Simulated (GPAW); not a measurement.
Set up this calculation in GPAW 26.7.0, as an ASE script.

* Task: band structure
* Functional: PBEsol
* Potentials or basis: PAW data sets generated in the run's folder for this functional
* Cutoff: 600 eV
* Basis: pw
* k mesh: 5 × 5 × 3
* Occupations: fermi-dirac, width 0.05 eV
* Spin: no spin polarisation
* Hubbard terms: Cu d U = 2 eV
* Maxiter: 150
* Band path: GXMGZRAZ,XR,MA
* Band points: 80

The system is HfCuSi2.

```
Hf Cu Si
1.0
     3.66138    0.00000    0.00000
     0.00000    3.66138    0.00000
     0.00000    0.00000    8.96353
Hf Cu Si
2 2 4
Direct
  0.50000 0.00000 0.73415
  0.00000 0.50000 0.26585
  0.50000 0.50000 0.00000
  0.00000 0.00000 0.00000
  0.00000 0.50000 0.82982
  0.50000 0.00000 0.17018
  0.00000 0.00000 0.50000
  0.50000 0.50000 0.50000
```

The cell comes from a database or a generator and needn't be the stable form of this composition.

The input as run:

run.py

```python
from ase import Atoms
from ase.dft.bandgap import bandgap
from ase.io import write
from ase.units import GPa
from gpaw import GPAW, PW, setup_paths

setup_paths.insert(0, '.')

atoms = Atoms(['Hf', 'Hf', 'Cu', 'Cu', 'Si', 'Si', 'Si', 'Si'],
              cell=[[3.66137595, 0.0, 0.0],
                    [0.0, 3.66137595, 0.0],
                    [0.0, 0.0, 8.96352592]],
              scaled_positions=[[0.5, 0.0, 0.73414502],
                                [0.0, 0.5, 0.26585498],
                                [0.5, 0.5, 0.0],
                                [0.0, 0.0, 0.0],
                                [0.0, 0.5, 0.82982021],
                                [0.5, 0.0, 0.17017979],
                                [0.0, 0.0, 0.5],
                                [0.5, 0.5, 0.5]],
              pbc=True)

calc = GPAW(mode=PW(600),
            xc='PBEsol',
            kpts={'size': (5, 5, 3), 'gamma': True},
            occupations={'name': 'fermi-dirac', 'width': 0.05},
            setups={'Cu': ':d,2.0'},
            nbands=57,
            convergence={'density': 1e-05, 'energy': 1e-05},
            maxiter=150,
            txt='gpaw.txt')
atoms.calc = calc
energy = atoms.get_potential_energy()
forces = atoms.get_forces()
stress = atoms.get_stress()
calc.write('gs.gpw')
write('result.traj', atoms)
print(f'Energy: {energy:.6f} eV')
print('Forces (eV/A):')
print(forces.round(4))
print('Stress (GPa):', (stress / GPa).round(3))
print('Fermi level:', round(calc.get_fermi_level(), 4), 'eV')
print(f'Gap: {bandgap(calc)[0]:.4f} eV, direct: {bandgap(calc, direct=True)[0]:.4f} eV')

path = atoms.cell.bandpath('GXMGZRAZ,XR,MA', npoints=80, eps=1e-4)
bs_calc = calc.fixed_density(kpts=path, symmetry='off', nbands=84,
                             convergence={'bands': 'CBM+6.0', 'eigenstates': 1e-6}, txt='bands.txt')
bs = bs_calc.band_structure()
bs.write('bs.json')
print(f'Gap on the path: {bandgap(bs_calc)[0]:.4f} eV')
```

Potentials or basis: PAW data sets generated in the run's folder for this functional, pw.

The run is started by

```sh
$ gpaw-setup -f PBEsol Cu Hf Si
$ OMP_NUM_THREADS=1 python run.py
```

It gave:

The pressure is -0.7 GPa, the largest force is 0.306 eV/Å and the band gap along the path is none (metal or under the smearing width).

Caveat: with these Cu and Au data sets, volumes or pressures lay over 1.5 % or 2 GPa off other programs in two to four cells of ten; spin-orbit coupling is left out, which moves the levels of the heavy elements; U without spin polarisation on a metal has little footing; the U is typed as a test and isn't derived for this compound.

Wall time 4.8 min on 1 thread of Intel(R) Xeon(R) Platinum 8488C (Sapphire Rapids) (shared host), peak memory 0.84 GiB.
